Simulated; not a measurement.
## Compressing ZnNi

All numbers below come from DFT r2SCAN, scalar-relativistic, plane waves, PAW. (500 eV cutoff, 16×16×14 k-mesh, Gaussian smearing of 0.10 eV, no spin polarisation)

Reference structure (relaxed):

```yaml
crystal:
  lattice:
    - [2.69271, 0.00000, 0.00000]
    - [0.00000, 2.69271, 0.00000]
    - [0.00000, 0.00000, 3.18875]
  atoms:
    - { symbol: Zn, position: [0.50000, 0.50000, 0.50000] }
    - { symbol: Ni, position: [0.00000, 0.00000, 0.00000] }
```

Cell and atoms are relaxed at each pressure within the symmetry of the start, at zero temperature, so transitions that lower the symmetry aren't seen. The k-mesh given is that at zero pressure and may differ at others. a, b and c are the lengths of the cell vectors above. ΔH is E + PV over the energy at zero pressure.

```csv
P (GPa),V (Å³/atom),V/V0,a (Å),b (Å),c (Å),ΔH (eV/atom)
-2,11.70,1.012,2.703,2.703,3.203,-0.145
0,11.56,1.000,2.693,2.693,3.189,0.000
2,11.43,0.988,2.683,2.683,3.175,0.143
5,11.24,0.973,2.668,2.668,3.158,0.356
10,10.97,0.949,2.647,2.647,3.132,0.702
20,10.52,0.910,2.611,2.611,3.088,1.373
40,9.85,0.852,2.554,2.554,3.020,2.641
```

Run times: 7 of the runs behind this (inputs of 2 atoms) took 69 s to 3.3 min of wall time each (median 84 s), on one thread of Arm Neoverse V1 or Arm Neoverse V2. Of these: r2SCAN cell relaxation, 3.3 min. The hosts were shared with other jobs. The program was a development build.
